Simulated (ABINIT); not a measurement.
In2Au:

```
Au In
1.0
     0.00000    3.25100    3.25100
     3.25100    0.00000    3.25100
     3.25100    3.25100    0.00000
Au In
1 2
Direct
  0.00000 0.00000 0.00000
  0.75000 0.75000 0.75000
  0.25000 0.25000 0.25000
```

Base run:

```yaml
Program: ABINIT 10.8.3 (patched build)
Functional: BP86
Potentials_or_basis: JTH PAW PBE v2.0
Cutoff: 680 eV
k_mesh: 7 × 7 × 7
Occupations: fermi-dirac, width 0.05 eV
Spin: no spin polarisation
```

Its results: band gap on the k mesh none (metal or under the smearing width); pressure 6.6 GPa.

Problem. After a change of settings the same cell gave: band gap on the k mesh none (metal or under the smearing width); pressure 7.5 GPa. Which change was it?
A. functional from BP86 to PBEsol; k mesh from 7 × 7 × 7 to 4 × 4 × 4
B. functional from BP86 to PBEsol; k mesh from 7 × 7 × 7 to 6 × 6 × 6
C. functional from BP86 to HCTH407
D. functional from BP86 to PBE; k mesh from 7 × 7 × 7 to 3 × 3 × 3

Solution. C.

Caveats: the PAW data sets were made with another functional, which shifts forces and pressure a little; spin-orbit coupling is left out, which moves the levels of the heavy elements.

The runs don't all hold the same shells in valence.

Time and hardware: 13 timed runs behind this (inputs of 3 atoms) took 22 s to 16 min of wall time each (median 6.8 min), on one thread of Arm Neoverse N1 or Arm Neoverse V1. For example: PBE single point (3 runs), 22 to 72 s each; PBEsol band structure, 4.3 min; PBE band structure, 7.8 min; BP86 band structure, 11 min. This isn't a like-for-like benchmark. The hosts were shared with other jobs.
